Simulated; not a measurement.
# TiS2: response to strain

TiS2 is deformed so: equal xx and yy strain of -1 %. What stress and forces result, by LAPW, PAW and all-electron datasets made for the crystal?

Method: DFT PBEsol, scalar-relativistic.

## 1. The system as given

It takes space group P-3m1 (No. 164, trigonal). The conventional cell has a = 3.412 Å, b = 3.412 Å, c = 5.695 Å, α = 90.00°, β = 90.00°, γ = 120.00°. Around Ti (site symmetry -3m) lie 6 S at 2.43 Å. S (site symmetry 3m) is surrounded by 3 Ti at 2.43 Å.

Coordinates:

```
Ti S
1.0
     3.41200    0.00000    0.00000
    -1.70600    2.95488    0.00000
     0.00000    0.00000    5.69500
Ti S
1 2
Direct
  0.00000 0.00000 0.00000
  0.33333 0.66667 0.25000
  0.66667 0.33333 0.75000
```

Atoms are numbered in the order of the input: Ti1, S2, S3.

## 2. The deformed structure

Space group P-3m1 before, P-3m1 after.

## 3. LAPW, all electrons

input.yaml

```yaml
crystal:
  lattice:
    - [3.3778805669, 0.0, 0.0]
    - [-1.6889402834, 2.9253303819, 0.0]
    - [0.0, 0.0, 5.695]
  atoms:
    - { symbol: Ti, position: [0.0, 0.0, 0.0] }
    - { symbol: S, position: [0.3333333333, 0.6666666667, 0.25] }
    - { symbol: S, position: [0.6666666667, 0.3333333333, 0.75] }
kpoints:
  mp_grid: { grid: [14, 14, 7] }
  band_path:
    path:
      - [0.0, 0.0, 0.0]
      - [0.5, 0.0, 0.0]
      - [0.3333333333, 0.3333333333, 0.0]
      - [0.0, 0.0, 0.0]
      - [0.0, 0.0, 0.5]
      - [0.5, 0.0, 0.5]
      - [0.3333333333, 0.3333333333, 0.5]
      - [0.0, 0.0, 0.5]
      - [0.5, 0.0, 0.5]
    npoints: 5
scf:
  occupations: { method: fermi_dirac, width: 0.05 }
hamiltonian:
  xc: pbesol
  pseudopotentials: { kind: all_electron, lapw: { basis_error: 0.001 } }
output:
  forces: true
  stress: true
  eigenvalues: true
```

Started as:

```console
dft run input.yaml --threads 1 --pin off --max-ram 6144MiB --backend cpu --events-out ev --progress --plain --runs-dir out
```

The log of the run, cut to the lines that bear on the results:

```text
LAPW: plane waves up to 8.165 Å⁻¹, error target 1.0e-3 eV per atom; small_component_spin mean_spin; S in spheres of 1.082 Å, 14 of its electrons in bands, Dirac shells []; Ti in spheres of 1.333 Å, 12 of its electrons in bands, Dirac shells []
[...]
Pseudopotentials: kind: all_electron
Pseudopotential: Ti, LAPW, valence charge 12, Koelling and Harmon's equation, gaussian nucleus
Pseudopotential: S, LAPW, valence charge 14, Koelling and Harmon's equation, gaussian nucleus
Functional definition: PBEsol
[...]
Crystal: 3 atoms, lattice volume = 56.275 Å³
Basis set: ecut = 253.98631058309167 eV, 549 PW (Γ), exchange–correlation at level 2
Bands: 24, of which v1, the nominal top of the filled ones, is band 20 counted from 1 (19 counted from 0)
Symmetry: 12 space group operations
Space group: P-3m1 (ITA 164), of the structure as read, at distance tolerance 3.8e-5 Å
k-points: 144 of 1372
[...]
SCF iter   1: F=—  HF=-44903.464113 eV  |F-HF|=—  |Δ(HF+E_count)|=         —  Δρ=4.73e-2  dr2=1.58e0  ethr=3.95e-3  ⟨swp⟩=2.0  Hψ=24965  notcnv=0
[...]
the basis was enlarged: its passes take 239.6 KiB over the memory plan, 1 of 1 planned eigensolver slots
[...]
SCF iter   8: F=-44902.667279 eV  HF=-44902.667279 eV  |F-HF|=7.06e-8  |Δ(HF+E_count)|=   4.48e-7  Δρ=5.11e-6  dr2=3.01e-8  ethr=4.44e-9  ⟨swp⟩=2.0  Hψ=9836  notcnv=0
[...]
NSCF: frozen V_eff on 41 k-points
SCF converged after 8 iterations
Free energy (F): -44902.667279 eV
[...]
E sigma→0 (E₀):  -44902.665348 eV
Entropy (-TS):   -0.003862 eV (-1.287 meV/atom)
Fermi energy:    8.680277 eV
[...]
--- Forces (eV/Å), atoms counted from 1 ---
  atom   1  Ti     0.00000000     0.00000000     0.00000000
  atom   2  S     -0.00000000     0.00000000    -0.11656331
  atom   3  S      0.00000000    -0.00000000     0.11656331
[...]
--- Stress (GPa, compression-positive) ---
       -1.833324       0.000000       0.000000
        0.000000      -1.833324      -0.000000
        0.000000      -0.000000      -1.236944
  P = ⅓ Tr σ = -1.6345 GPa (-16.345 kbar)
--- Band table (eV; the first three rows and the last of 144) ---
  k-point 0: bands = ["-196.0402", "-196.0402", "-141.0966", "-141.0966", "-141.0966", "-141.0966", "-141.0883", "-141.0883", "-48.5874", "-24.9363", "-24.8835", "-24.8835", "-5.1470", "-3.4081", "3.2113", "5.9468", "5.9468", "8.6699", "8.8644", "8.8644", "9.2178", "9.2178", "9.5791", "12.2754"]
[...]
```

Run time: 23 s. Hardware: 1 thread of Intel Xeon 6975P-C (Granite Rapids), shared host; peak memory 0.67 GiB.

Read from it: pressure -1.63 GPa; no gap; largest force 0.117 eV/Å.

## 4. PAW with frozen cores

input.yaml

```yaml
crystal:
  lattice:
    - [3.3778805669, 0.0, 0.0]
    - [-1.6889402834, 2.9253303819, 0.0]
    - [0.0, 0.0, 5.695]
  atoms:
    - { symbol: Ti, position: [0.0, 0.0, 0.0] }
    - { symbol: S, position: [0.3333333333, 0.6666666667, 0.25] }
    - { symbol: S, position: [0.6666666667, 0.3333333333, 0.75] }
kpoints:
  mp_grid: { grid: [14, 14, 7] }
scf:
  occupations: { method: fermi_dirac, width: 0.05 }
hamiltonian:
  xc: pbesol
  pseudopotentials: { kind: paw }
output:
  forces: true
  stress: true
  eigenvalues: true
  efg: { contact_densities: true }
```

Started as:

```console
dft run input.yaml --threads 1 --pin off --max-ram 6144MiB --backend cpu --events-out ev --progress --plain --runs-dir out
```

The log of the run, cut to the lines that bear on the results:

```text
[...]
Pseudopotentials: kind: paw
Pseudopotential: Ti, paw, valence charge 12, recommended cutoff 420 eV (normal)
Pseudopotential: S, paw, valence charge 6, recommended cutoff 420 eV (normal)
Functional definition: PBEsol
[...]
Crystal: 3 atoms, lattice volume = 56.275 Å³
Basis set: ecut = 420 eV, 1123 PW (Γ), exchange–correlation on 48×48×80 points (8 copies of the dense FFT grid, shifted against one another)
Bands: 16, of which v1, the nominal top of the filled ones, is band 12 counted from 1 (11 counted from 0)
Symmetry: 12 space group operations
Space group: P-3m1 (ITA 164), of the structure as read, at distance tolerance 3.8e-5 Å
k-points: 144 of 1372
[...]
SCF iter   1: F=—  HF=-4247.747488 eV  |F-HF|=—  |Δ(HF+E_count)|=         —  Δρ=4.65e-3  dr2=1.35e-2  ethr=1.77e-3  ⟨swp⟩=5.0  Hψ=12514  notcnv=0
[...]
--- Stress (GPa, compression-positive) ---
       -1.837772       0.000000       0.000000
        0.000000      -1.837772      -0.000000
        0.000000      -0.000000      -1.244680
  P = ⅓ Tr σ = -1.6401 GPa (-16.401 kbar)
--- PAW observables at the nuclei: V_zz in 10²¹ V/m², potentials from the cell's mean, atoms counted from 1 ---
  atom   1  Ti V_zz =    -2.255760   η = 0.0000   by run symmetry: allowed
            electrostatic potential = -2525.242095 V   contact ρ = 56639.928297 e/Å³
  atom   2  S  V_zz =    -1.089913   η = 0.0000   by run symmetry: allowed
            electrostatic potential = -1633.904295 V   contact ρ = 19702.913754 e/Å³
  atom   3  S  V_zz =    -1.089913   η = 0.0000   by run symmetry: allowed
            electrostatic potential = -1633.904295 V   contact ρ = 19702.913754 e/Å³
--- Band table (eV; the first three rows and the last of 144) ---
  k-point 0: bands = ["-49.3191", "-25.6659", "-25.6137", "-25.6137", "-5.8806", "-4.1405", "2.4797", "5.2143", "5.2143", "7.9381", "8.1321", "8.1321", "8.4851", "8.4851", "8.8469", "11.5440"]
[...]
```

It took 4.4 s on 1 thread of Intel Xeon 6975P-C (Granite Rapids), shared host; peak memory 0.48 GiB.

In short: pressure -1.64 GPa; no gap; largest force 0.116 eV/Å; Vzz Ti1 -2.26 (η = 0.00), S2 -1.09 (η = 0.00) (10²¹ V/m²).

## 5. Datasets made for this crystal

input.yaml, as its differences from that of step 4:

```diff
@@ -15,3 +15,3 @@
   xc: pbesol
-  pseudopotentials: { kind: paw }
+  pseudopotentials: { kind: all_electron, datasets: crystal }
 output:
```

Started as:

```console
dft run input.yaml --threads 1 --pin off --max-ram 6144MiB --backend cpu --events-out ev --progress --plain --runs-dir out
```

The log of the run, cut to the lines that bear on the results:

```text
[...]
Pseudopotentials: kind: all_electron
Pseudopotential: Ti, paw, valence charge 12, recommended cutoff 320 eV (normal), Koelling and Harmon's equation, gaussian nucleus
Pseudopotential: S, paw, valence charge 6, recommended cutoff 320 eV (normal), Koelling and Harmon's equation, gaussian nucleus
Functional definition: PBEsol
[...]
Crystal: 3 atoms, lattice volume = 56.275 Å³
Basis set: ecut = 320 eV, 713 PW (Γ), exchange–correlation on 40×40×72 points (8 copies of the dense FFT grid, shifted against one another)
Bands: 12, of which v1, the nominal top of the filled ones, is band 8 counted from 1 (7 counted from 0)
Symmetry: 12 space group operations
Space group: P-3m1 (ITA 164), of the structure as read, at distance tolerance 3.8e-5 Å
k-points: 144 of 1372
[...]
--- Stress (GPa, compression-positive) ---
       -1.835976       0.000000       0.000000
        0.000000      -1.835976      -0.000000
        0.000000      -0.000000      -1.238591
  P = ⅓ Tr σ = -1.6368 GPa (-16.368 kbar)
  It holds what live shells' own plane waves past their cutoff add
--- PAW observables at the nuclei: V_zz in 10²¹ V/m², potentials from the cell's mean, atoms counted from 1 ---
  atom   1  Ti V_zz =    -2.229503   η = 0.0000   by run symmetry: allowed
            electrostatic potential = -2523.745604 V   contact ρ = 56686.907791 e/Å³
  atom   2  S  V_zz =    -1.092909   η = 0.0000   by run symmetry: allowed
            electrostatic potential = -1632.413675 V   contact ρ = 19720.852079 e/Å³
  atom   3  S  V_zz =    -1.092909   η = 0.0000   by run symmetry: allowed
            electrostatic potential = -1632.413675 V   contact ρ = 19720.852079 e/Å³
--- Band table (eV; the first three rows and the last of 144) ---
  k-point 0: bands = ["-5.1470", "-3.4081", "3.2112", "5.9468", "5.9468", "8.6699", "8.8644", "8.8644", "9.2177", "9.2177"]
[...]
```

Wall time 15 s (1 thread of Intel Xeon 6975P-C (Granite Rapids), shared host); peak memory 0.88 GiB.

Read from it: pressure -1.64 GPa; no gap; largest force 0.117 eV/Å; Vzz Ti1 -2.23 (η = 0.00), S2 -1.09 (η = 0.00) (10²¹ V/m²).

## 6. Side by side

Stress (GPa, compression positive):

| method | xx | yy | zz | yz | xz | xy |
| --- | --- | --- | --- | --- | --- | --- |
| LAPW | -1.83 | -1.83 | -1.24 | 0.00 | 0.00 | 0.00 |
| PAW | -1.84 | -1.84 | -1.24 | 0.00 | 0.00 | 0.00 |
| crystal datasets | -1.84 | -1.84 | -1.24 | 0.00 | 0.00 | 0.00 |

Forces (eV/Å):

| atom | LAPW x | LAPW y | LAPW z | PAW x | PAW y | PAW z | crystal datasets x | crystal datasets y | crystal datasets z |
| --- | --- | --- | --- | --- | --- | --- | --- | --- | --- |
| Ti1 | 0.000 | 0.000 | 0.000 | 0.000 | 0.000 | 0.000 | 0.000 | 0.000 | 0.000 |
| S2 | 0.000 | 0.000 | -0.117 | 0.000 | 0.000 | -0.116 | 0.000 | 0.000 | -0.117 |
| S3 | 0.000 | 0.000 | 0.117 | 0.000 | 0.000 | 0.116 | 0.000 | 0.000 | 0.117 |

| method | pressure (GPa) | largest force (eV/Å) | Vzz Ti1 (10²¹ V/m²) | Vzz S2 (10²¹ V/m²) | SCF cycles, all passes |
| --- | --- | --- | --- | --- | --- |
| LAPW | -1.63 | 0.117 | – | – | 8 |
| PAW | -1.64 | 0.116 | -2.26 | -1.09 | 7 |
| crystal datasets | -1.64 | 0.117 | -2.23 | -1.09 | 11 |

## 7. Results

| quantity | value |
| --- | --- |
| pressure | LAPW -1.63, PAW -1.64, crystal datasets -1.64 GPa |
| largest shear or deviatoric stress (LAPW) | 0.40 GPa |

What this shows: The largest part of the stress beyond the pressure is 0.40 GPa in size, in the zz component; the atoms are carried along and not relaxed. No run of the undeformed cell stands beside it, so the pressure holds what the given cell had before the change. PAW: stress within 0.01 GPa of LAPW, forces within 1 meV/Å. Crystal datasets: stress within 0.01 GPa of LAPW, forces within 1 meV/Å.
